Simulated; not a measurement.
The system is TiRu.

```xyz
2
Lattice="3.0670 0.0000 0.0000 0.0000 3.0670 0.0000 0.0000 0.0000 3.0670" Properties=species:S:1:pos:R:3 pbc="T T T"
Ru    0.0000    0.0000    0.0000
Ti    1.5335    1.5335    1.5335
```

```yaml
Program: an electronic-structure code
Task: relaxation of cell and atoms
Functional: B3LYP
Dispersion: D3(BJ)
Potentials_or_basis: built-in PAW
Cutoff: "420 eV (not typed: the program's choice for these potentials)"
k_mesh: 5 × 5 × 5
Occupations: gaussian, width 0.1 eV
Spin: spin-orbit coupling, no magnetisation
```

At the start: volume 14.42 Å³/atom.

Question: Where does the relaxation end?

Answer: It ends after 6 steps and the volume is 13.76 Å³/atom (-4.6 %); space group Pm-3m (No. 221, to 0.05 Å).

Step by step:
```tsv
step	energy change (eV)	largest force (eV/Å)	volume (Å³)
1	0.0000	0.0000	28.85
2	-0.0014	0.0000	26.29
3	-0.0487	0.0000	27.61
4	-0.0490	0.0000	27.52
5	-0.0490	0.0000	27.51
6	-0.0487	0.0000	27.51
```

Final structure:
```yaml
crystal:
  lattice:
    - [3.01883, 0.00000, 0.00000]
    - [0.00000, 3.01883, 0.00000]
    - [0.00000, 0.00000, 3.01883]
  atoms:
    - { symbol: Ru, position: [0.00000, 0.00000, 0.00000] }
    - { symbol: Ti, position: [0.50000, 0.50000, 0.50000] }
```

Caveat: the k mesh is coarse (spacing up to 0.41 Å⁻¹), so the values aren't converged, least of all with exact exchange; the plane-wave basis is chosen anew once the cell has moved, so the energies of steps on either side of that aren't comparable; pairwise dispersion overbinds metals, which lowers pressure and volume; the PAW data sets come from PBE, with cores solved anew for the run's functional, which leaves a small shift of forces and pressure.

Cost: the B3LYP+D3(BJ) cell relaxation with spin-orbit coupling behind this (2 atoms in its input) took 10 min of wall time on 2 threads of Intel Xeon Platinum 8259CL (Skylake/Cascade Lake), with a peak memory of 1.3 GiB. The command was `dft run input.yaml --threads 2 --pin off --max-ram 5632MiB --backend cpu --events-out ev --progress --plain --runs-dir out`. The host was shared with other jobs. The program was a development build.
